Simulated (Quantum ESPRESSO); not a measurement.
# TePt (R-3m) in Quantum ESPRESSO: convergence with SCF threshold

Aim: find how far SCF threshold must go before the results for TePt settle, at PBE. This setting moves, with any that are tied to it; all else stays.

Program: Quantum ESPRESSO 7.5. These are calculated values, not measurements. Logs are shortened: lines on timing, memory, paths and dates and some standing lists are left out, and cuts for length are marked.

## 1. The structure

It takes space group R-3m (No. 166, trigonal). The conventional cell has a = 3.963 Å, b = 3.963 Å, c = 19.983 Å, α = 90.00°, β = 90.00°, γ = 120.00°. Pt (site symmetry 3m) has 3 Te at 2.59 Å and 3 Pt at 2.72 Å as nearest neighbours. Te (site symmetry 3m) is surrounded by 3 Pt at 2.59 Å.

## 2. With SCF threshold 0.001 Ry

pw.in reads:

```
&CONTROL
  calculation = 'scf'
  prefix = 'pwscf'
  outdir = './tmp'
  pseudo_dir = './pseudo'
  tprnfor = .true.
  tstress = .true.
  disk_io = 'nowf'
/
&SYSTEM
  ibrav = 0
  nat = 4
  ntyp = 2
  ecutwfc = 70
  nbnd = 45
  occupations = 'smearing'
  smearing = 'fd'
  degauss = 0.00999582
/
&ELECTRONS
  conv_thr = 0.001
  electron_maxstep = 120
  mixing_beta = 0.5
/
ATOMIC_SPECIES
Pt   195.0840 78_Pt_18_2.2_2.4_pbe_n_v1.0.upf
Te   127.6000 52_Te_16_2.3_2.3_pbe_n_v1.0.upf
CELL_PARAMETERS angstrom
   1.9815661262    1.1440577364    6.6610334788
  -1.9815661262    1.1440577364    6.6610334788
   0.0000000000   -2.2881154728    6.6610334788
ATOMIC_POSITIONS crystal
Pt     0.1296666667    0.1296666667    0.1296666667
Pt     0.8703333333    0.8703333333    0.8703333333
Te     0.4020000000    0.4020000000    0.4020000000
Te     0.5980000000    0.5980000000    0.5980000000
K_POINTS automatic
4 4 4 0 0 0
```

Potentials or basis: SPMS 1.0 PBE.

Launch:

```bash
OMP_NUM_THREADS=1 pw.x -in pw.in > pw.out
```

pw.out:

```text
This program is part of the open-source Quantum ESPRESSO suite
     for quantum simulation of materials; please cite
[... 9 lines left out ...]
     --------------------
     sticks:   dense  smooth     PW     G-vecs:    dense   smooth      PW
     Sum        2127    2127    627                48379    48379    7783

     Using Slab Decomposition

     bravais-lattice index     =            0
     lattice parameter (alat)  =      13.3095  a.u.
     unit-cell volume          =     611.4289 (a.u.)^3
     number of atoms/cell      =            4
     number of atomic types    =            2
     number of electrons       =        68.00
     number of Kohn-Sham states=           45
     kinetic-energy cutoff     =      70.0000  Ry
     charge density cutoff     =     280.0000  Ry
     scf convergence threshold =      1.0E-03
     mixing beta               =       0.5000
     number of iterations used =            8  plain     mixing
     Exchange-correlation= PBE
                           (   1   4   3   4   0   0   0)

     celldm(1)=  13.309474  celldm(2)=   0.000000  celldm(3)=   0.000000
     celldm(4)=   0.000000  celldm(5)=   0.000000  celldm(6)=   0.000000

     crystal axes: (cart. coord. in units of alat)
               a(1) = (   0.281350   0.162437   0.945757 )
               a(2) = (  -0.281350   0.162437   0.945757 )
               a(3) = (   0.000000  -0.324875   0.945757 )

     reciprocal axes: (cart. coord. in units 2 pi/alat)
               b(1) = (  1.777147  1.026037  0.352451 )
               b(2) = ( -1.777147  1.026037  0.352451 )
               b(3) = (  0.000000 -2.052073  0.352451 )

     PseudoPot. # 1 for Pt read from file:
     78_Pt_18_2.2_2.4_pbe_n_v1.0.upf
[... 128 lines left out ...]
    24.4243  24.5076  24.8934  25.0601  26.2257

          k =-0.4443-0.2565 0.1762 (  6028 PWs)   bands (ev):

   -83.2742 -83.2583 -37.6186 -37.6098 -37.5192 -37.4749 -37.3788 -37.3166
   -22.1823 -22.1808 -22.1795 -22.1770 -22.1561 -22.1557 -22.1534 -22.1509
   -22.1455 -22.1430   2.5303   3.5236   9.1739   9.4081   9.9175  10.0850
    11.0455  11.1552  11.4092  11.4929  12.6765  13.0770  13.2811  13.3998
    15.3412  15.6037  16.7215  16.9603  18.1848  19.4863  20.7536  21.9114
    22.4760  22.9111  24.2809  25.0537  25.0643

          k =-0.4443 1.2825-0.0881 (  6062 PWs)   bands (ev):

   -83.2698 -83.2627 -37.6308 -37.5960 -37.5547 -37.4660 -37.3496 -37.3251
   -22.1812 -22.1809 -22.1790 -22.1764 -22.1577 -22.1549 -22.1531 -22.1507
   -22.1443 -22.1417   3.3085   3.7682   8.9229   9.5499   9.8074  10.5315
    10.8539  10.9730  11.4246  11.7763  12.6267  12.7146  12.9537  13.3102
    13.7173  13.8706  15.0200  16.7282  18.3434  19.8063  21.6365  21.9544
    23.0863  23.2248  23.9260  25.9059  26.6525

          k =-0.4443 0.7695 0.0000 (  6066 PWs)   bands (ev):

   -83.2698 -83.2627 -37.6308 -37.5960 -37.5547 -37.4660 -37.3496 -37.3251
   -22.1812 -22.1809 -22.1790 -22.1764 -22.1578 -22.1548 -22.1531 -22.1508
   -22.1442 -22.1418   3.2266   3.8767   8.8727   9.3694   9.6947  10.5669
    10.9972  11.2011  11.6444  12.2759  12.4149  12.7438  12.9191  13.2538
    13.3922  13.4282  14.5083  17.3554  18.9242  20.1591  21.6727  22.0771
    22.4493  22.8790  23.6699  25.0841  26.1943
[... 57 lines left out ...]
   -83.2769 -83.2557 -37.6108 -37.6108 -37.4817 -37.4817 -37.4150 -37.3136
   -22.1822 -22.1822 -22.1787 -22.1787 -22.1557 -22.1557 -22.1520 -22.1520
   -22.1471 -22.1438   2.4642   2.5549   9.7306   9.7306   9.7480  10.3124
    10.3124  10.3876  12.1804  12.1804  13.2333  13.2333  13.5266  13.6156
    16.4713  16.4713  17.1823  17.1823  18.7310  19.8089  20.0493  22.0469
    22.0469  23.6083  23.6083  24.5641  25.4662

     the Fermi energy is    15.2657 ev

!    total energy              =    -915.08173892 Ry
     estimated scf accuracy    <       0.00007090 Ry
     smearing contrib. (-TS)   =      -0.00993533 Ry
     internal energy E=F+TS    =    -915.07180359 Ry

     The total energy is F=E-TS. E is the sum of the following terms:
     one-electron contribution =    -382.07596249 Ry
     hartree contribution      =     220.83411603 Ry
     xc contribution           =    -178.12163786 Ry
     ewald contribution        =    -575.70831926 Ry

     convergence has been achieved in   5 iterations

     Forces acting on atoms (cartesian axes, Ry/au):

     atom    1 type  1   force =     0.00000000   -0.00000000    0.00979258
     atom    2 type  1   force =    -0.00000000    0.00000000   -0.00979258
     atom    3 type  2   force =    -0.00000000   -0.00000000   -0.03384557
     atom    4 type  2   force =    -0.00000000    0.00000000    0.03384557

     Total force =     0.049828     Total SCF correction =     0.027544
     SCF correction compared to forces is large: reduce conv_thr to get better values

     Computing stress (Cartesian axis) and pressure

          total   stress  (Ry/bohr**3)                   (kbar)     P=       60.49
   0.00042299   0.00000000   0.00000000           62.22        0.00        0.00
  -0.00000000   0.00042299   0.00000000           -0.00       62.22        0.00
   0.00000000  -0.00000000   0.00038761            0.00       -0.00       57.02

=------------------------------------------------------------------------------=
   JOB DONE.
=------------------------------------------------------------------------------=
```

Wall time 82 s (1 thread of Arm Neoverse V2, shared host); peak memory 0.19 GiB.

What came out:

* Free energy: -12450.3213 eV
* Pressure: 6.0 GPa
* Largest force: 0.870 eV/Å
* Band gap on the k mesh: none (metal or under the smearing width)

## 3. With SCF threshold 0.0001 Ry

Changes to pw.in since step 2:

```diff
@@ -20,3 +20,3 @@
 &ELECTRONS
-  conv_thr = 0.001
+  conv_thr = 0.0001
   electron_maxstep = 120
```

Potentials or basis: SPMS 1.0 PBE.

Launch:

```bash
OMP_NUM_THREADS=1 pw.x -in pw.in > pw.out
```

Wall time 78 s (1 thread of Arm Neoverse V2, shared host); peak memory 0.19 GiB.

What came out:

* Free energy: -12450.3213 eV
* Pressure: 6.0 GPa
* Largest force: 0.870 eV/Å
* Band gap on the k mesh: none (metal or under the smearing width)

## 4. With SCF threshold 1e-05 Ry

Changes to pw.in since step 3:

```diff
@@ -20,3 +20,3 @@
 &ELECTRONS
-  conv_thr = 0.0001
+  conv_thr = 1d-05
   electron_maxstep = 120
```

Launch:

```bash
OMP_NUM_THREADS=1 pw.x -in pw.in > pw.out
```

It took 87 s on 1 thread of Arm Neoverse V2, shared host; peak memory 0.19 GiB.

What came out:

- Free energy: -12450.3214 eV
- Pressure: 5.6 GPa
- Largest force: 0.700 eV/Å
- Band gap on the k mesh: none (metal or under the smearing width)

## 5. With SCF threshold 1e-06 Ry

Changes to pw.in since step 4:

```diff
@@ -20,3 +20,3 @@
 &ELECTRONS
-  conv_thr = 1d-05
+  conv_thr = 1d-06
   electron_maxstep = 120
```

Launch:

```bash
OMP_NUM_THREADS=1 pw.x -in pw.in > pw.out
```

It took 98 s on 1 thread of Arm Neoverse V2, shared host; peak memory 0.19 GiB.

Results:

```yaml
Free_energy: -12450.3214 eV
Pressure: 5.5 GPa
Largest_force: 0.647 eV/Å
Band_gap_on_the_k_mesh: none (metal or under the smearing width)
```

## 6. With SCF threshold 1e-07 Ry

Changes to pw.in since step 5:

```diff
@@ -20,3 +20,3 @@
 &ELECTRONS
-  conv_thr = 1d-06
+  conv_thr = 1d-07
   electron_maxstep = 120
```

Potentials or basis: SPMS 1.0 PBE.

Launch:

```bash
OMP_NUM_THREADS=1 pw.x -in pw.in > pw.out
```

Wall time 1.9 min (1 thread of Arm Neoverse V2, shared host); peak memory 0.19 GiB.

Results (log left out):

| Property | Result |
| --- | --- |
| Free energy | -12450.3214 eV |
| Pressure | 5.5 GPa |
| Largest force | 0.651 eV/Å |
| Band gap on the k mesh | none (metal or under the smearing width) |

## 7. With SCF threshold 1e-08 Ry

Changes to pw.in since step 6:

```diff
@@ -20,3 +20,3 @@
 &ELECTRONS
-  conv_thr = 1d-07
+  conv_thr = 1d-08
   electron_maxstep = 120
```

Launch:

```bash
OMP_NUM_THREADS=1 pw.x -in pw.in > pw.out
```

It took 2 min on 1 thread of Arm Neoverse V2, shared host; peak memory 0.19 GiB.

It converged, with:

- Free energy: -12450.3214 eV
- Pressure: 5.5 GPa
- Largest force: 0.654 eV/Å
- Band gap on the k mesh: none (metal or under the smearing width)

## 8. With SCF threshold 1e-10 Ry

Changes to pw.in since step 7:

```diff
@@ -20,3 +20,3 @@
 &ELECTRONS
-  conv_thr = 1d-08
+  conv_thr = 1d-10
   electron_maxstep = 120
```

Launch:

```bash
OMP_NUM_THREADS=1 pw.x -in pw.in > pw.out
```

Wall time 2.3 min (1 thread of Arm Neoverse V2, shared host); peak memory 0.18 GiB.

It converged, with:

```
Free energy            : -12450.3214 eV
Pressure               : 5.5 GPa
Largest force          : 0.654 eV/Å
Band gap on the k mesh : none (metal or under the smearing width)
```

## 9. With SCF threshold 1e-12 Ry

Changes to pw.in since step 8:

```diff
@@ -20,3 +20,3 @@
 &ELECTRONS
-  conv_thr = 1d-10
+  conv_thr = 1d-12
   electron_maxstep = 120
```

Potentials or basis: SPMS 1.0 PBE.

Launch:

```bash
OMP_NUM_THREADS=1 pw.x -in pw.in > pw.out
```

Wall time 2.8 min (1 thread of Arm Neoverse V2, shared host); peak memory 0.19 GiB.

It converged, with:

| Property | Result |
| --- | --- |
| Free energy | -12450.3214 eV |
| Pressure | 5.5 GPa |
| Largest force | 0.653 eV/Å |
| Band gap on the k mesh | none (metal or under the smearing width) |

## 10. Result

```
SCF threshold  energy less the tightest run, at zero smearing (meV/atom)  pressure (GPa)  largest force (eV/Å)  SCF cycles  CPU time (s)  peak memory (GiB)
     0.001 Ry                                                       0.02            6.05                 0.870           5            82               0.19
    0.0001 Ry                                                       0.02            6.05                 0.870           5            78               0.19
     1e-05 Ry                                                       0.00            5.56                 0.700           6            87               0.19
     1e-06 Ry                                                       0.00            5.52                 0.647           7            98               0.19
     1e-07 Ry                                                       0.00            5.54                 0.651           8           110               0.19
     1e-08 Ry                                                       0.00            5.55                 0.654           9           120               0.19
     1e-10 Ry                                                       0.00            5.55                 0.654          10           140               0.18
     1e-12 Ry                                                       0.00            5.55                 0.653          13           170               0.19
```

Against the tightest run, the energy stays within 1 meV/atom from 0.001 Ry on; the pressure stays within 0.1 GPa from 1e-05 Ry on; the largest force stays within 0.005 eV/Å from 1e-07 Ry on. The tightest run that finished is the yardstick and may itself not be fully converged.

Caveats: all runs use coarse meshes.
